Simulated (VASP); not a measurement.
**CaSi2 under changes of volume**

One of the cells (22.898 Å³/atom); the others are scaled copies at fixed shape and fractional positions:

```
CELL_PARAMETERS angstrom
1.93184 1.11535 5.31347
-1.93184 1.11535 5.31347
0.00000 -2.23070 5.31347
ATOMIC_POSITIONS crystal
Ca 0.00000 0.00000 0.00000
Si 0.19684 0.19684 0.19684
Si 0.80316 0.80316 0.80316
```

The cell is a database's computed one.

| Property | Result |
| --- | --- |
| Program | VASP 6.6.1 |
| Functional | PBE |
| Potentials or basis | VASP PAW PBE potentials, release 64 (Ca_sv, Si) |
| Cutoff | 520 eV |
| k mesh | 8 × 8 × 8 |
| Occupations | fermi-dirac, width 0.05 eV |
| Spin | no spin polarisation |

```tsv
volume (Å³/atom)	energy over the lowest point (meV/atom)	pressure (GPa)	largest force (eV/Å)
21.102	21.48	5.1	0.288
21.551	9.68	3.3	0.216
22.000	2.46	1.8	0.151
22.898	0.00	-0.9	0.036
23.347	4.00	-2.0	0.014
23.796	?	?	?
```

Question: What does the run at 23.796 Å³/atom give?

Answer: Energy over the lowest point 11.02 meV/atom; pressure -3.0 GPa; largest force 0.060 eV/Å.

Worked out: A Birch-Murnaghan fit of order 3 (a polynomial in V^(-2/3)) to the other rows has its minimum at 22.59 Å³/atom with B0 = V·E''(V) = 65 GPa and B' = 4.1 at fixed shape and positions, which overstates the stiffness. It gives 11.04 meV/atom at 23.796 Å³/atom, against the run's 11.02, and -dE/dV = -3.0 GPa, against -3.0.

Energies are extrapolated to zero smearing.

Cost: 6 timed runs behind this (PBE equation of state; inputs of 3 atoms) took 70 s to 1.9 min of wall time each (median 99 s), on one MPI rank of Intel Xeon 6975P-C (Granite Rapids). Launch command: `mpirun -np 1 vasp_std > vasp.out`. The hosts were shared with other jobs.
